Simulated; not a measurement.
# P2Ru under several functionals and dispersion corrections (calculated)

Starting cell:

```
P Ru
1.0
     5.11289    0.00000    0.00000
     0.00000    5.88772    0.00000
     0.00000    0.00000    2.87500
P Ru
4 2
Cartesian
  0.8273 2.1930 0.0000
  4.2856 3.6947 0.0000
  3.3837 0.7509 1.4375
  1.7291 5.1369 1.4375
  0.0000 0.0000 0.0000
  2.5564 2.9439 1.4375
```

Plane waves and PAW, scalar-relativistic (no spin–orbit coupling), 6×4×8 k-mesh. No spin polarisation. In the setting of the table the starting cell (space group Pnnm) has 5.113 × 5.888 × 2.875 Å. Each functional was followed to zero pressure with shape and atoms relaxed, then fitted over four more volumes within ±4 % of it.

(1) What cell, stiffness and gap does each give?

Answers

(1) 
```tsv
functional	V0 (Å³/atom)	cell	B0 (GPa)	B′ from the pressures	gap on the mesh	cutoff (eV)
BLYP + D3(BJ)	14.53	5.109 × 5.893 × 2.896 Å	186	4.5	0.50 eV	420
revPBE	14.86	5.156 × 5.940 × 2.911 Å	179	4.7	0.52 eV	420
PBE + D4	14.34	5.108 × 5.878 × 2.866 Å	200	4.6	0.48 eV	420
```

The volumes span 3.6 %, from PBE + D4 to revPBE, and the stiffness falls as the cell grows.

Caveats: gaps at these levels are rough, and mostly too small.

Points behind the fit for BLYP + D3(BJ):

| V (Å³/atom) | E − Emin (meV/atom) | P (GPa) |
| --- | --- | --- |
| 13.951 | 14.59 | 8.36 |
| 14.241 | 3.51 | 3.95 |
| 14.532 | 0.00 | 0.02 |
| 14.822 | 3.26 | -3.53 |
| 15.113 | 12.57 | -6.68 |

Run times: 18 of the runs behind this (inputs of 6 atoms) needed 6.4 to 14 s of wall time each (median 12 s), on 4 threads of Arm Neoverse V1. Launch command: `dft run input.yaml --threads 4 --pin off --max-ram 8192MiB --backend cpu --events-out ev --progress --plain --runs-dir out`. The hosts were shared with other jobs. The program was a development build.
